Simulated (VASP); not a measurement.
# CuO (Cccm) in VASP: settings compared, part 3 of 3

VASP 6.6.1. The steps go on from the part before.

**13. Equation of state, PBEsol, 10.61 Å³/atom (volume scaled by 0.96)**

Input file INCAR:

```
PREC     = Accurate       # precision mode
ENCUT    = 520            # plane-wave cutoff, eV
EDIFF    = 1E-7           # SCF threshold, eV
ISMEAR   = -1             # smearing method
SIGMA    = 0.05           # smearing width, eV
LREAL    = F              # projectors in reciprocal space
LASPH    = T              # aspherical terms in the spheres
NELM     = 60             # most SCF steps
ALGO     = Normal         # electronic algorithm
ISIF     = 2              # what is computed and relaxed
LWAVE    = F              # write WAVECAR
LCHARG   = F              # write CHGCAR
GGA      = PS             # functional
NBANDS   = 25             # bands
```

Input file KPOINTS:

```
regular mesh
0
Gamma
  9 9 5
```

Input file POSCAR:

```
CuO
1.0
    1.9640597285     -2.1244444051      0.0000000000
    1.9640597285      2.1244444051      0.0000000000
    0.0000000000      0.0000000000      5.0862447552
Cu O
2 2
Direct
    0.5000000000      0.0000000000      0.0000000000
    0.0000000000      0.5000000000      0.5000000000
    0.5000000000      0.5000000000      0.2500000000
    0.5000000000      0.5000000000      0.7500000000
```

Run with:

```sh
> cat potpaw_PBE.64/Cu/POTCAR potpaw_PBE.64/O/POTCAR > POTCAR
> mpirun -np 1 vasp_std > vasp.out
```

Wall time 29 s (1 thread of Intel Xeon 6975P-C (Granite Rapids), shared host); peak memory 0.2 GiB.

It converged, with:

* Free energy: -21.4785 eV
* Pressure: 1.3 GPa
* Band gap on the k mesh: none (metal or under the smearing width)

Caveat: the PAW data sets were made with another functional, which shifts forces and pressure a little; the run has no spin polarisation; semilocal functionals often make such compounds metallic where correlation or magnetic order opens a gap, which also shifts bond lengths.

**14. Equation of state, PBEsol, 10.83 Å³/atom (volume scaled by 0.98)**

INCAR is that of step 13.

KPOINTS is that of step 13.

Input file POSCAR:

```
CuO
1.0
    1.9776053960     -2.1390962088      0.0000000000
    1.9776053960      2.1390962088      0.0000000000
    0.0000000000      0.0000000000      5.1213234137
Cu O
2 2
Direct
    0.5000000000      0.0000000000      0.0000000000
    0.0000000000      0.5000000000      0.5000000000
    0.5000000000      0.5000000000      0.2500000000
    0.5000000000      0.5000000000      0.7500000000
```

Run with:

```sh
> cat potpaw_PBE.64/Cu/POTCAR potpaw_PBE.64/O/POTCAR > POTCAR
> mpirun -np 1 vasp_std > vasp.out
```

Run time: 33 s. Hardware: 1 thread of Intel Xeon 6975P-C (Granite Rapids), shared host; peak memory 0.2 GiB.

Results (log left out):

| Quantity | Value |
| --- | --- |
| Free energy | -21.4770 eV |
| Pressure | -2.2 GPa |
| Band gap on the k mesh | none (metal or under the smearing width) |

Caveat: the PAW data sets were made with another functional, which shifts forces and pressure a little; the run has no spin polarisation; semilocal functionals often make such compounds metallic where correlation or magnetic order opens a gap, which also shifts bond lengths.

**15. Equation of state, PBEsol, 11.27 Å³/atom (volume scaled by 1.02)**

INCAR is that of step 14.

KPOINTS is that of step 14.

Input file POSCAR:

```
CuO
1.0
    2.0041536028     -2.1678123362      0.0000000000
    2.0041536028      2.1678123362      0.0000000000
    0.0000000000      0.0000000000      5.1900742137
Cu O
2 2
Direct
    0.5000000000      0.0000000000      0.0000000000
    0.0000000000      0.5000000000      0.5000000000
    0.5000000000      0.5000000000      0.2500000000
    0.5000000000      0.5000000000      0.7500000000
```

Potentials or basis: VASP PAW PBE potentials, release 64 (Cu, O).

Run with:

```sh
> cat potpaw_PBE.64/Cu/POTCAR potpaw_PBE.64/O/POTCAR > POTCAR
> mpirun -np 1 vasp_std > vasp.out
```

It took 33 s on 1 thread of Intel Xeon 6975P-C (Granite Rapids), shared host; peak memory 0.2 GiB.

The run converged. Its results:

```yaml
Free_energy: -21.4208 eV
Pressure: -8.2 GPa
Band_gap_on_the_k_mesh: none (metal or under the smearing width)
```

Caveat: the PAW data sets were made with another functional, which shifts forces and pressure a little; the run has no spin polarisation; semilocal functionals often make such compounds metallic where correlation or magnetic order opens a gap, which also shifts bond lengths.

**16. Equation of state, PBEsol, 11.50 Å³/atom (volume scaled by 1.04)**

INCAR is that of step 15.

KPOINTS is that of step 15.

Input file POSCAR:

```
CuO
1.0
    2.0171679519     -2.1818894341      0.0000000000
    2.0171679519      2.1818894341      0.0000000000
    0.0000000000      0.0000000000      5.2237769386
Cu O
2 2
Direct
    0.5000000000      0.0000000000      0.0000000000
    0.0000000000      0.5000000000      0.5000000000
    0.5000000000      0.5000000000      0.2500000000
    0.5000000000      0.5000000000      0.7500000000
```

Run with:

```sh
> cat potpaw_PBE.64/Cu/POTCAR potpaw_PBE.64/O/POTCAR > POTCAR
> mpirun -np 1 vasp_std > vasp.out
```

It took 30 s on 1 thread of Intel Xeon 6975P-C (Granite Rapids), shared host; peak memory 0.2 GiB.

The run converged. Its results:

```yaml
Free_energy: -21.3700 eV
Pressure: -10.6 GPa
Band_gap_on_the_k_mesh: none (metal or under the smearing width)
```

Caveat: the PAW data sets were made with another functional, which shifts forces and pressure a little; the run has no spin polarisation; semilocal functionals often make such compounds metallic where correlation or magnetic order opens a gap, which also shifts bond lengths.

**17. Equation of state, PBEsol, 11.72 Å³/atom (volume scaled by 1.06)**

INCAR is that of step 16.

KPOINTS is that of step 16.

Input file POSCAR:

```
CuO
1.0
    2.0300165018     -2.1957871937      0.0000000000
    2.0300165018      2.1957871937      0.0000000000
    0.0000000000      0.0000000000      5.2570503003
Cu O
2 2
Direct
    0.5000000000      0.0000000000      0.0000000000
    0.0000000000      0.5000000000      0.5000000000
    0.5000000000      0.5000000000      0.2500000000
    0.5000000000      0.5000000000      0.7500000000
```

Run with:

```sh
> cat potpaw_PBE.64/Cu/POTCAR potpaw_PBE.64/O/POTCAR > POTCAR
> mpirun -np 1 vasp_std > vasp.out
```

Wall time 34 s (1 thread of Intel Xeon 6975P-C (Granite Rapids), shared host); peak memory 0.2 GiB.

Results (log left out):

```yaml
Free_energy: -21.3063 eV
Pressure: -12.8 GPa
Band_gap_on_the_k_mesh: none (metal or under the smearing width)
```

Caveat: the PAW data sets were made with another functional, which shifts forces and pressure a little; the run has no spin polarisation; semilocal functionals often make such compounds metallic where correlation or magnetic order opens a gap, which also shifts bond lengths.

**18. Single point, PBEsol (atoms moved at random, drawn with an rms of 0.05 Å)**

INCAR is that of step 17.

KPOINTS is that of step 17.

Input file POSCAR:

```
CuO
1.0
    1.9909680000     -2.1535500000      0.0000000000
    1.9909680000      2.1535500000      0.0000000000
    0.0000000000      0.0000000000      5.1559280000
Cu O
2 2
Direct
    0.5013910000     -0.0079200000     -0.0030990000
   -0.0018270000      0.4886990000      0.4935820000
    0.4942690000      0.5071840000      0.2521270000
    0.5085040000      0.5004420000      0.7413450000
```

Potentials or basis: VASP PAW PBE potentials, release 64 (Cu, O).

Run with:

```sh
> cat potpaw_PBE.64/Cu/POTCAR potpaw_PBE.64/O/POTCAR > POTCAR
> mpirun -np 1 vasp_std > vasp.out
```

OUTCAR:

```text
PREC = Accurate
   ENCUT = 520
   EDIFF = 1E-7
   ISMEAR = -1
   LREAL = F
   LASPH = T
   NELM = 60
   ISIF = 2
   GGA = PS

 ion  position               nearest neighbor table
   1  0.501  0.992  0.997-   3 1.94   4 1.95   4 1.99   3 2.00
   2  0.998  0.489  0.494-   3 1.91   4 1.92   3 1.94   4 1.97
   3  0.494  0.507  0.252-   2 1.91   2 1.94   1 1.94   1 2.00
   4  0.509  0.500  0.741-   2 1.92   1 1.95   2 1.97   1 1.99

  LATTYP: Found a base centered orthorhombic cell.
 ALAT       =     3.9819360000
 B/A-ratio  =     1.0816597755
 C/A-ratio  =     1.2948294498

  Lattice vectors:

 A1 = (   1.9909680000,  -2.1535500000,   0.0000000000)
 A2 = (   1.9909680000,   2.1535500000,   0.0000000000)
 A3 = (   0.0000000000,   0.0000000000,   5.1559280000)

Analysis of symmetry for initial positions (statically):
=====================================================================
 Subroutine PRICEL returns:
 Original cell was already a primitive cell.

 Routine SETGRP: Setting up the symmetry group for a
 base centered orthorhombic supercell.

 Subroutine GETGRP returns: Found  1 space group operations
 (whereof  1 operations were pure point group operations)
 out of a pool of  8 trial point group operations.

The static configuration has the point symmetry C_1 .

Analysis of symmetry for dynamics (positions and initial velocities):
=====================================================================
 Subroutine PRICEL returns:
 Original cell was already a primitive cell.

 Routine SETGRP: Setting up the symmetry group for a
 base centered orthorhombic supercell.

 Subroutine GETGRP returns: Found  1 space group operations
 (whereof  1 operations were pure point group operations)
 out of a pool of  8 trial point group operations.

The dynamic configuration has the point symmetry C_1 .

[... 113 lines left out ...]
   NELECT =      34.0000    total number of electrons
   NUPDOWN=      -1.0000    fix difference up-down
   EMIN   =  10.00;   EMAX   =-10.00  energy-range for DOS
   EFERMI =   0.00;   METHOD = LEGACY
   ISMEAR =    -1;   SIGMA  =   0.05  broadening in eV -4-tet -1-fermi 0-gaus
   EFERMI_NEDOS =   21; number of points for ismear=-14 and -15
   IALGO  =     38    algorithm
   IMIX   =      4    mixing-type and parameters
     AMIX     =   0.40;   BMIX     =  1.00
     AMIX_MAG =   1.60;   BMIX_MAG =  1.00
  volume/ion in A,a.u.               =      11.05        74.59
  Fermi-wavevector in a.u.,A,eV,Ry     =   1.499854  2.834314 30.607167  2.249563
  Thomas-Fermi vector in A             =   2.611430
   LORBIT       =      0    0 simple, 1 ext, 2 COOP (PROOUT), +10 PAW based schemes
   GGA     = PS    functional components
   LHFCALC =     F    Hartree Fock is set to
   AEXX    =    0.0000 exact exchange contribution
   IVDW    =     0    specifies the selected vdW correction
   LEPSILON=     F    determine dielectric tensor
   LRPA    =     F    only Hartree local field effects (RPA)
 non-spin polarized calculation
  energy-cutoff  :      520.00
  volume of cell :       44.21
 maximum number of plane-waves:      1209
 NGX is ok and might be reduce to    24
   NGX = 11   NGY = 11   NGZ = 19

 number of electron      34.0000009 magnetization

 Free energy of the ion-electron system (eV)
  ---------------------------------------------------
  ext. energy  EPLUGINS =         0.00000000
  ---------------------------------------------------
  free energy    TOTEN  =       -21.42778144 eV

  energy without entropy =      -21.40796907  energy(sigma->0) =      -21.41787525

 E-fermi :   4.7091     XC(G=0): -11.6078

 val. band max:        4.7069159525   @ k =  -0.1111  -0.1111   0.4000
 cond. band min:       4.7146760586   @ k =   0.1111   0.2222   0.0000
 fundamental gap:      0.0077601060
 Fermi energy:         4.7090817764

 k-point     1 :       0.0000    0.0000    0.0000
  band No.  band energies     occupation
      1     -14.9898      2.00000
      2     -13.6479      2.00000
      3      -3.4248      2.00000
      4      -0.8628      2.00000
      5      -0.5212      2.00000
      6       0.9852      2.00000
[... 661 lines left out ...]
     24      15.8818      0.00000
     25      19.6077      0.00000

 [... further k-points ...]
[... 5 lines left out ...]
  --------------------------------------------------------------------------------------
  -------------------------------------------------------------------------------------
  Total       -1.0634562     -1.4532964     -1.7288239     -0.2438315      0.1015190     -0.2350968
  in kB      -38.5366626    -52.6633750    -62.6477195     -8.8357667      3.6787629     -8.5192455
  external PRESSURE =     -51.2825857 kB  Pullay stress =       0.0000000 kB

 VOLUME and BASIS-vectors are now :
 -----------------------------------------------------------------------------
  energy-cutoff  :      520.00
  volume of cell :       44.21
      direct lattice vectors                 reciprocal lattice vectors
     1.990968000 -2.153550000  0.000000000     0.251134122 -0.232174781  0.000000000
     1.990968000  2.153550000  0.000000000     0.251134122  0.232174781  0.000000000
     0.000000000  0.000000000  5.155928000     0.000000000  0.000000000  0.193951506

 POSITION                                       TOTAL-FORCE (eV/Angst)
 -----------------------------------------------------------------------------------
      2.97345      1.05672      5.13995         0.278318      0.299790     -0.090119
      2.96031     -1.09718      2.54487         0.202067      0.084589      0.251400
      1.99386      0.02781      1.29995        -0.182208     -0.309579     -0.509583
      2.00878     -0.01736      3.82232        -0.298177     -0.074800      0.348302
 -----------------------------------------------------------------------------------
    total drift:                                0.000047      0.000434     -0.000747

  FREE ENERGIE OF THE ION-ELECTRON SYSTEM (eV)
  ---------------------------------------------------
  free  energy   TOTEN  =       -21.4277814389 eV

  energy  without entropy=      -21.4079690700  energy(sigma->0) =      -21.41787525
```

stdout:

```text
POSCAR found type information on POSCAR CuO
 POSCAR found :  2 types and       4 ions
 scaLAPACK will be used
 -----------------------------------------------------------------------------
|                                                                             |
|                                                                             |
|     You enforced a specific xc type in the INCAR file but a different       |
|     I HOPE YOU KNOW WHAT YOU ARE DOING!                                     |
|                                                                             |
 -----------------------------------------------------------------------------

 LDA part: xc-table for (Slater+PW92), standard interpolation
 POSCAR, INCAR and KPOINTS ok, starting setup
 FFT: planning ... GRIDC
 FFT: planning ... GRID_SOFT
 FFT: planning ... GRID
 WAVECAR not read
 entering main loop
```

Wall time 97 s (1 thread of Intel Xeon 6975P-C (Granite Rapids), shared host); peak memory 0.3 GiB.

What came out:

- Free energy: -21.4278 eV
- Pressure: -5.1 GPa
- Largest force: 0.623 eV/Å
- Band gap on the k mesh: none (metal or under the smearing width)

Forces on the atoms (eV/Å):
```
Cu   0.278  0.300 -0.090
Cu   0.202  0.085  0.251
O   -0.182 -0.310 -0.510
O   -0.298 -0.075  0.348
```

Stress tensor (GPa, compression positive):
```
-3.85 -0.88 -0.85
-0.88 -5.27  0.37
-0.85  0.37 -6.26
```

Caveat: the PAW data sets were made with another functional, which shifts forces and pressure a little; the run has no spin polarisation; semilocal functionals often make such compounds metallic where correlation or magnetic order opens a gap, which also shifts bond lengths.

**19. Equation of state, PBEsol**

Potentials or basis: VASP PAW PBE potentials, release 64 (Cu, O).

This step only gathers the single runs of the series.

What came out:

```
Equilibrium volume                        : 10.70 Å³/atom
Bulk modulus at fixed shape and positions : 172 GPa
Pressure derivative of the bulk modulus   : 4.7
```

Energy against volume, from the lowest point:
| volume (Å³/atom) | energy (meV/atom) |
| --- | --- |
| 10.390 | 4.78 |
| 10.611 | 0.00 |
| 10.832 | 0.39 |
| 11.053 | 5.37 |
| 11.274 | 14.43 |
| 11.496 | 27.12 |
| 11.717 | 43.05 |

Caveat: the cell was scaled at fixed shape and fractional positions, which overstates the stiffness of a crystal with free parameters, most of all of layers and chains; the PAW data sets were made with another functional, which shifts forces and pressure a little; the run has no spin polarisation.

**20. The runs side by side**

```csv
task,level,cell,ladder,gap on the mesh (eV),pressure (GPa),V0 of scaled cells (Å³/atom),B0 (GPa),largest force (eV/Å)
single point,PBE,as given,-,none,2.1,-,-,-
single point,PBE,"atoms moved at random, drawn with an rms of 0.05 Å",-,none,2.4,-,-,0.65
equation of state,PBE,as given,-,-,-,11.22,150,-
single point,PBEsol,as given,free,none,-5.4,-,-,-
single point,PBEsol,"atoms moved at random, drawn with an rms of 0.05 Å",free,none,-5.1,-,-,0.62
equation of state,PBEsol,as given,free,-,-,10.70,172,-
```

Alike in all rows: potentials or basis VASP PAW PBE potentials, release 64 (Cu, O); no spin polarisation; k mesh 9 × 9 × 5; cutoff (eV) 520; smearing fermi-dirac 0.05 eV.

Caveats: the run has no spin polarisation; semilocal functionals often make such compounds metallic where correlation or magnetic order opens a gap, which also shifts bond lengths (some runs); the PAW data sets were made with another functional, which shifts forces and pressure a little (some runs); the cell was scaled at fixed shape and fractional positions, which overstates the stiffness of a crystal with free parameters, most of all of layers and chains (some runs).

Total energies depend on the potentials used, so only differences within one code and one set of settings carry meaning.
